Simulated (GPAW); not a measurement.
Crystal: ZrO2.

```
CELL_PARAMETERS angstrom
0.00000 2.54507 2.54507
2.54507 0.00000 2.54507
2.54507 2.54507 0.00000
ATOMIC_POSITIONS crystal
Zr 0.00000 0.00000 0.00000
O 0.75000 0.75000 0.75000
O 0.25000 0.25000 0.25000
```

Measurements of this composition are mostly on another form, of space group No. 14.

- Program: GPAW 26.7.0
- Task: relaxation of cell and atoms
- Functional: RPBE
- Dispersion: D3(BJ)
- Potentials or basis: the program's PAW data sets (release 1.2.1) made for this functional
- Cutoff: 800 eV
- Basis: pw
- k mesh: 9 × 9 × 9
- Occupations: fermi-dirac, width 0.05 eV
- Spin: no spin polarisation

At the start: pressure -17.7 GPa; volume 10.99 Å³/atom.

Problem. Where does the relaxation end?

Solution. Over 4 steps the energy falls by 44.3 meV/atom and the volume is 10.23 Å³/atom (-7.0 %); space group Fm-3m (No. 225, to 0.05 Å).

The path:
```
step  energy change (eV)  largest force (eV/Å)  pressure (GPa)  volume (Å³)
   1              0.0000                0.0000          -17.66        32.97
   2             -0.0553                0.0000          -13.95        32.41
   3             -0.1322                0.0000            1.41        30.52
   4             -0.1330                0.0000           -0.09        30.68
```

Final structure:
```cif
data_structure
_symmetry_space_group_name_H-M 'P 1'
_symmetry_Int_Tables_number 1
_cell_length_a 3.5138
_cell_length_b 3.5138
_cell_length_c 3.5138
_cell_angle_alpha 60.000
_cell_angle_beta 60.000
_cell_angle_gamma 60.000
_cell_volume 30.68
loop_
_atom_site_label
_atom_site_type_symbol
_atom_site_fract_x
_atom_site_fract_y
_atom_site_fract_z
_atom_site_occupancy
Zr1 Zr 0.00000 0.00000 0.00000 1
O1 O 0.75000 0.75000 0.75000 1
O2 O 0.25000 0.25000 0.25000 1
```

Caveat: the real-space grid changes only in steps as the cell moves.

The RPBE+D3(BJ) cell relaxation behind this (3 atoms in its input) took 81 s (wall time) on one thread of Arm Neoverse V2. The host was shared, so the time is rough.
